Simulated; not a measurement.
CeO2: the effect of functional

CeO2:

```
CELL_PARAMETERS angstrom
0.00000 2.70365 2.70365
2.70365 0.00000 2.70365
2.70365 2.70365 0.00000
ATOMIC_POSITIONS crystal
Ce 0.00000 0.00000 0.00000
O 0.75000 0.75000 0.75000
O 0.25000 0.25000 0.25000
```

Alike in all runs:

```yaml
Program: an electronic-structure code
Task: equation of state
Potentials_or_basis: built-in PAW
k_mesh: 9 × 9 × 9
Occupations: fermi-dirac, width 0.05 eV
Spin: collinear spin, ferromagnetic start
Starting_moments: "[1.0, 0.0, 0.0] μB"
```

```csv
functional,cutoff,V0 of scaled cells (Å³/atom),B0 (GPa)
LDA,420 eV,12.82,206
PBEsol,420 eV,?,?
r2SCAN,500 eV,13.40,191
```

**Question.** What does the run with functional PBEsol give?

**Answer.** V0 of scaled cells 13.11 Å³/atom; B0 192 GPa.

Caveats: without U or exact exchange the f levels are misplaced, which can shift volumes; the magnetic or orbital state may not be the lowest (some runs); the PAW data sets were made with another functional, which shifts forces and pressure a little (some runs).

Wall time of the runs with 3 atoms in the input: LDA equation of state, 8.8 s; PBEsol equation of state, 8.8 s; r2SCAN equation of state, 22 s. They ran on 2 threads of AMD EPYC 9R45 (Zen 5). This isn't a like-for-like benchmark. The hosts were shared, and the program was a development build.
